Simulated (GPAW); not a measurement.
Input of a GPAW 26.7.0 run:

File run.py:

```python
from ase.filters import FrechetCellFilter
from ase.io import read, write
from ase.optimize import BFGS
from gpaw import GPAW, PW

atoms = read('Ru.xyz')

calc = GPAW(mode=PW(600),
            xc='RPBE',
            kpts={'size': (11, 11, 6), 'gamma': True},
            occupations={'name': 'fermi-dirac', 'width': 0.05},
            nbands=29,
            convergence={'density': 1e-05, 'forces': 0.0001},
            maxiter=150,
            txt='gpaw.txt')
atoms.calc = calc
opt = BFGS(FrechetCellFilter(atoms), trajectory='relax.traj', logfile='-')
done = opt.run(fmax=0.02, steps=60)
calc.write('gs.gpw')
write('result.traj', atoms)
print('Converged:', done)
print('Cell:', atoms.cell.cellpar().round(4))
print('Volume:', round(atoms.get_volume(), 4))
print(atoms.get_scaled_positions().round(5))
```

Contents of Ru.xyz:

```xyz
2
Lattice="2.7058000000 0.0000000000 0.0000000000 -1.3529000000 2.3432915376 0.0000000000 0.0000000000 0.0000000000 4.2819000000" Properties=species:S:1:pos:R:3 pbc="T T T"
Ru     1.3529000001      0.7810971791      3.2114250000
Ru    -0.0000000001      1.5621943585      1.0704750000
```

Potentials or basis: the program's PAW data sets (release 1.2.1) made for this functional, pw.

Command:

```console
$ OMP_NUM_THREADS=1 python run.py
```

Problem. Predict the band gap on the k mesh.

Solution. None (metal or under the smearing width).

Problem. Predict the relaxed cell.

Solution. a = 2.731 Å, b = 2.731 Å, c = 4.321 Å, α = 90.00°, β = 90.00°, γ = 120.00°.

Problem. Estimate the space group after relaxing (to 0.05 Å).

Solution. P6_3/mmc (No. 194).

Step by step:
| step | energy change (eV) | largest force (eV/Å) | pressure (GPa) | volume (Å³) |
| --- | --- | --- | --- | --- |
| 1 | 0.0000 | 0.0001 | 8.65 | 27.15 |
| 2 | -0.0168 | 0.0000 | 3.59 | 27.58 |
| 3 | -0.0209 | 0.0000 | 0.14 | 27.90 |
| 4 | -0.0209 | 0.0000 | 0.00 | 27.91 |

Caveat: the real-space grid changes only in steps as the cell moves. RPBE and its kin give volumes clearly too large for solids.

The RPBE cell relaxation behind this (2 atoms in its input) took 1.9 min on one thread of Arm Neoverse V1. The host was shared with other jobs.
